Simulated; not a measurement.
**Charge transition levels of the Li on the Mg site in MgO, term by term**

The calculation used DFT PBEsol, scalar-relativistic, plane waves, PAW. Settings: 420 eV cutoff, 2×2×2 k-mesh, shifted by half a step, Gaussian smearing of 0.01 eV, collinear spin in charge 0 alone.

Host crystal, relaxed:

```
CELL_PARAMETERS angstrom
0.00000 2.10702 2.10702
2.10702 0.00000 2.10702
2.10702 2.10702 0.00000
ATOMIC_POSITIONS crystal
Mg 0.00000 0.00000 0.00000
O 0.50000 0.50000 0.50000
```

The Li on the Mg site was set at (0.000, 0.000, 0.000) of the host cell, in a supercell of 32 sites (299 Å³), relaxed at fixed cell in each charge q, from a start with the atoms near it displaced at random. The host's Kohn–Sham gap is 4.62 eV and its static dielectric constant 10.4 (mean). For each charge: the supercell's free energy over the neutral one with q electrons exchanged at the valence band top, F(q) − F(0) + qE_v; the image-charge term; and the term that aligns the potential far from the defect with the host's.

```
 q F(q) − F(0) + qE_v (eV) image charge (eV) alignment (eV)
 0                    0.000              0.000           0.000
-1                   -0.529              0.300           0.276
```

Question: Add the terms and find the levels between neighbouring charges, ε(q/q′) = [A(q′) − A(q)]/(q − q′), with and without the two corrections.

Answer: A(q): 0.000 eV for 0, 0.048 eV for -1.
```tsv
level	corrected (eV over E_v)	uncorrected (eV)
(0/-1)	0.05	-0.53
```

As a check, a point charge in a simple cubic cell of this volume has q²αe²/(2εL) = 0.295 q² eV (e² = 14.40 eV Å, α = 2.837, L = 6.69 Å); the shape of the real cell can change it somewhat. The term grows as q², so it pushes donor levels down and acceptor levels up. The program doubts the alignment for q = -1, so levels beside it are uncertain by about that term.

Question: Which of these charges is lowest with the Fermi level at the valence band top, at mid-gap and at the conduction band bottom?

Answer: The line A(q) + qE_F that lies lowest gives the charge: 0 at E_F = 0.00 eV, -1 at E_F = 2.31 eV, -1 at E_F = 4.62 eV. In charge 0 the cell has partly filled levels, from a carrier spread over the host's bands, a defect level that the small cell broadens into a band, or a degenerate defect level, so the levels beside it are doubtful. Without the alignment that the program doubts, the level (0/-1) would lie at -0.23 eV, outside the gap, so these runs don't decide whether the defect changes charge there. Charges beyond those computed could lie lower near the band edges.

Question: The neutral defect forms at 3.56 eV with atoms taken from and returned to the elements. What are the formation energies at those three Fermi levels, and what share of sites would hold the defect at 1200 K with E_F at mid-gap, if the host still stood at that temperature?

Answer: E_f = E_f(0) + A(q) + qE_F = 3.56, 1.30, -1.01 eV. In the dilute limit the share is exp(−E_f/k_BT) = exp(−1.299/0.1034) = 3.5×10⁻⁶, leaving out degeneracy and vibrational entropy. A negative value marks a Fermi level that can't be reached at these chemical potentials: the defect would form first and pull it back. Both elements stand at their elemental potentials, a limit that the host or competing compounds often put out of reach. The small cell and the narrow Kohn–Sham gap leave errors of tenths of an eV or more, which change the share by orders of magnitude.

Cost: 3 runs of about 16 core-minutes in all, on AMD EPYC (Zen 3) (shared hosts).